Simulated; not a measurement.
Input file:

```yaml
crystal:
  lattice:
    - [0.0, 2.1461901814, 2.1461901814]
    - [2.1461901814, 0.0, 2.1461901814]
    - [2.1461901814, 2.1461901814, 0.0]
  atoms:
    - { symbol: H, position: [0.0, 0.0, 0.0] }
    - { symbol: Cl, position: [0.5, 0.5, 0.5] }
basis:
  ecutwfc: 420
kpoints:
  mp_grid: { grid: [16, 16, 16] }
hamiltonian:
  xc: pbe
  dispersion: d3bj
scf:
  occupations: { method: gaussian, width: 0.1 }
output:
  forces: true
  stress: true
  eigenvalues: true
```

Launched with
```bash
dft run input.yaml --threads 1 --pin off --max-ram 2560MiB --backend cpu --events-out ev --progress --plain --runs-dir out
```

The calculation used DFT PBE+D3(BJ), scalar-relativistic, plane waves, PAW.

Part of what the program printed, abridged (final results; tables in files aren't shown):

```
SCF 1 converged in 6 iterations: F = -1094.139485 eV  dr2 = 4.16e-9
SCF converged after 6 iterations
Free energy (F): -1094.139485 eV
Harris-Foulkes:  -1094.139485 eV  (|F-HF|=2.99e-9)
Internal energy: -1094.136487 eV  (E = F + TS)
E sigma→0 (E₀):  -1094.137986 eV
Entropy (-TS):   -0.002999 eV (-1.499 meV/atom)
Fermi energy:    6.295018 eV
--- Per-component energies (eV) ---
  E_band       = 1.815525
  E_kinetic    = 173.274766
  E_local      = -152.532356  (includes V_loc(G=0)·N_el)
  E_nonlocal   = 29.864311
  E_hartree    = 40.551231
  E_xc         = -115.522210
  E_vxc        = -133.086757  (∫ρ·V_xc dr)
  E_paw        = -659.248365  (= ΣΔE_a)
  E_vpaw       = 3.193062  (= ΣTr[D̂ρ^β])
  E_aug_tail   = -0.000538  (compensation charges beyond the density's cutoff)
  E_ewald      = -410.110925
  E_disp       = -0.412400  (pairwise vdW)
  E_smearing   = -0.002999  (= −TS)
--- Forces (eV/Å), atoms counted from 1 ---
  atom   1  H      0.00000000     0.00000000     0.00000000
  atom   2  Cl     0.00000000     0.00000000     0.00000000
--- Stress (GPa, compression-positive) ---
       10.994087       0.000000       0.000000
        0.000000      10.994087       0.000000
        0.000000       0.000000      10.994087
  P = ⅓ Tr σ = 10.9941 GPa (109.941 kbar)
--- Band table (eV; the first three rows and the last of 145) ---
  k-point 0: bands = ["-10.8112", "6.4329", "6.4329", "6.4329", "7.6785", "18.6098", "18.6098", "18.6098"]
  k-point 1: bands = ["-10.7454", "5.6581", "6.4039", "6.4039", "8.3021", "18.4110", "18.7085", "18.7085"]
  k-point 2: bands = ["-10.5511", "4.3909", "6.3239", "6.3239", "9.1281", "17.8997", "18.9122", "18.9122"]
  k-point 144: bands = ["-7.5258", "1.3637", "2.0131", "2.0131", "8.8477", "18.5018", "18.5018", "19.3919"]
```

Self-consistency was reached.

It took 1.3 s on 1 thread of Arm Neoverse V2, on a shared host, peak memory 0.28 GiB.